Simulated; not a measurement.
**Co: the effect of functional**

Co:

```
CELL_PARAMETERS angstrom
2.51902 0.00000 0.00000
-1.25951 2.18153 0.00000
0.00000 0.00000 8.24687
ATOMIC_POSITIONS crystal
Co 0.66667 0.33333 0.75000
Co 0.00000 0.00000 0.50000
Co 0.33333 0.66667 0.25000
Co 0.00000 0.00000 0.00000
```

The cell isn't the ideal one: volume scaled by 1.06.

Alike in all runs:

- Program: an electronic-structure code
- Task: single point
- Potentials or basis: all-electron LAPW, scalar-relativistic
- Cutoff: 277 eV (chosen from the basis error)
- Basis error allowed: 0.002 eV/atom
- k mesh: 12 × 12 × 4
- Occupations: fermi-dirac, width 0.05 eV
- Spin: collinear spin, ferromagnetic start
- Starting moments: [2.0, 2.0, 2.0, 2.0] μB

```tsv
functional	pressure (GPa)	moment (μB)
LDA	-24.2	6.64
PBEsol	?	?
r2SCAN	-11.4	7.14
```

What does the run with functional PBEsol give?

Pressure -16.5 GPa; moment 6.78 μB.

Runs at the PBE level aren't shown here.

Wall time of the runs with 4 atoms in the input: LDA single point, 23 s; PBEsol single point, 26 s; r2SCAN single point, 41 s. They ran on 4 threads of Intel Xeon Platinum 8375C (Ice Lake). This isn't a like-for-like benchmark. The hosts were shared with other jobs. The program was a development build.
